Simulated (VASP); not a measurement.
Crystal: MgRh.

```
Rh Mg
1.0
     3.09920    0.00000    0.00000
     0.00000    3.09920    0.00000
     0.00000    0.00000    3.09920
Rh Mg
1 1
Direct
  0.50000 0.50000 0.50000
  0.00000 0.00000 0.00000
```

| Quantity | Value |
| --- | --- |
| Program | VASP 6.6.1 |
| Task | single point |
| Functional | PBE |
| Potentials or basis | VASP PAW PBE potentials, release 64 (Rh_pv, Mg) |
| Cutoff | 520 eV |
| k mesh | 9 × 9 × 9 |
| Occupations | fermi-dirac, width 0.05 eV |
| Spin | no spin polarisation |

On this cell: pressure 2.5 GPa; largest force zero by symmetry; band gap on the k mesh none (metal or under the smearing width).

The same run follows on a disturbed copy (atoms moved at random, drawn with an rms of 0.05 Å):

```
CELL_PARAMETERS angstrom
3.09920 0.00000 0.00000
0.00000 3.09920 0.00000
0.00000 0.00000 3.09920
ATOMIC_POSITIONS crystal
Rh 0.49260 0.53050 0.50730
Mg 0.00880 0.01840 0.99993
```

What changes?

The energy (extrapolated to zero smearing) moves by +6.5 meV/atom; pressure 2.7 GPa; largest force 0.388 eV/Å; band gap on the k mesh none (metal or under the smearing width).

Forces in eV/Å, atoms in the order of the input:
```
Rh   0.292 -0.219 -0.134
Mg  -0.292  0.219  0.134
```

Stress tensor (GPa, compression positive):
```
 2.68 -0.17 -0.11
-0.17  2.74  0.08
-0.11  0.08  2.79
```

Cost: of two timed runs behind this (PBE single point; inputs of 2 atoms), the shorter needed 7.5 s of wall time and the longer 61 s, on one MPI rank of Intel Xeon Platinum 8488C (Sapphire Rapids). Launch command: `mpirun -np 1 vasp_std > vasp.out`. The hosts were shared, so the times are rough.
